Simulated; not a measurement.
# SnS2 (P-3m1): convergence test of the k-point mesh in Python

How fine a k-point mesh does SnS2 (P-3m1) need? A script is to give a convergence test of the k-point mesh; the system is SnS2 (P-3m1).

Computed with the Python package of the program. Level of theory: DFT LDA, plane waves, PAW.

## 1. Starting point

It takes space group P-3m1 (No. 164, trigonal). The conventional cell has a = 3.639 Å, b = 3.639 Å, c = 5.868 Å, α = 90.00°, β = 90.00°, γ = 120.00°. Sn (site symmetry -3m) has 6 S at 2.56 Å as nearest neighbours. S (site symmetry 3m) has 3 Sn at 2.56 Å as nearest neighbours.

No structure file is read: the coordinates are typed or built in the script.

## 2. Script

The input, kconv.py:

```python
'''k-point test for SnS2.'''

import dft as az
import matplotlib.pyplot as plt


def main() -> None:
    lattice = az.Lattice.of(
        (3.639, 0.0, 0.0),
        (-1.8195, 3.15147, 0.0),
        (0.0, 0.0, 5.868),
    )
    sites = [
        ('Sn', (0.0, 0.0, 0.0)),
        ('S', (1 / 3, 2 / 3, 0.25)),
        ('S', (2 / 3, 1 / 3, 0.75)),
    ]
    crystal = az.Crystal(lattice=lattice)
    for symbol, position in sites:
        crystal = crystal.atom(symbol, position)

    calc = (
        crystal.calculation()
        .functional('lda')
        .pseudopotentials('paw')
        .basis(16 * az.Ha)
        .occupations('fixed')
        .forces()
        .stress()
    )

    rows = []
    for value in [(3, 3, 2), (6, 6, 4), (12, 12, 4), (12, 12, 6)]:
        r = calc.kpoints(mesh=value).run(threads=1, pin='off').report
        rows.append((value, r['free_energy_ev'] / len(r['lattice']['sites']), r['n_iterations'], sum(r['stress_gpa'][i][i] for i in range(3)) / 3, max(abs(f) for row in r['forces_ev_ang'] for f in row), r['n_kpoints']))

    print('        mesh   F/atom (eV)    iterations       P (GPa)  max component (eV/A)      k-points')
    for row in rows:
        print(f'{str(row[0]):>12s}  {row[1]:12.5f}  {row[2]:12d}  {row[3]:12.3f}  {row[4]:20.4f}  {row[5]:12d}')

    # the last row is the reference
    for row in rows[:-1]:
        shift = 1000 * (row[1] - rows[-1][1])
        print(f'{row[0]}: {shift:+.2f} meV/atom' + ('  (within 5 meV)' if abs(shift) < 5 else ''))
    plt.figure(figsize=(4.5, 3))
    plt.plot([str(row[0]) for row in rows], [1000 * (row[1] - rows[-1][1]) for row in rows], 'o-')
    plt.xlabel('mesh')
    plt.ylabel('F - F(last) (meV/atom)')
    plt.tight_layout()
    plt.savefig('kconv.png', dpi=100)


if __name__ == '__main__':
    main()
```

## 3. Running it

On the command line:

```console
> python kconv.py
```

The program printed:

```text
        mesh   F/atom (eV)    iterations       P (GPa)  max component (eV/A)      k-points
   (3, 3, 2)   -2539.81728             7         0.483                0.0913             6
   (6, 6, 4)   -2539.92976             6        -0.662                0.0039            24
 (12, 12, 4)   -2539.93215             6        -0.693                0.0037            69
 (12, 12, 6)   -2539.93216             6        -0.691                0.0028           100
(3, 3, 2): +114.88 meV/atom
(6, 6, 4): +2.40 meV/atom  (within 5 meV)
(12, 12, 4): +0.01 meV/atom  (within 5 meV)
```

Wall time 11 s (1 thread of Arm Neoverse V2, shared host); peak memory 0.48 GiB.

## 4. The engine's runs

From the records of these 4 runs:

| run | k mesh | energy from run 4 (meV/atom) | pressure (GPa) | gap on the mesh (eV) | SCF cycles | CPU time (s) |
| --- | --- | --- | --- | --- | --- | --- |
| 1 | [3, 3, 2] | 114.88 | 0.48 | 1.69 | 7 | 0.53 |
| 2 | [6, 6, 4] | 2.40 | -0.66 | 1.28 | 6 | 1.2 |
| 3 | [12, 12, 4] | 0.01 | -0.69 | 1.27 | 6 | 3.2 |
| 4 | [12, 12, 6] | 0.00 | -0.69 | 1.23 | 6 | 4.5 |

## 5. Summary of results

| quantity | value |
| --- | --- |
| runs compared | 4 |
| last run but one, from the last | +0.01 meV/atom |
| within 5 meV/atom of the last run from | [6, 6, 4] |

In words: From 6×6×4 on it stays within 5 meV an atom of the value at 12×12×6; the first row (3×3×2) is off by 114.9 meV and the last but one by 0.01 meV. The pressure moves from 0.48 to -0.69 GPa. What to keep in mind:
- Pressure is positive in compression.
- Shifts are counted from the finest mesh, which is itself no proven limit.
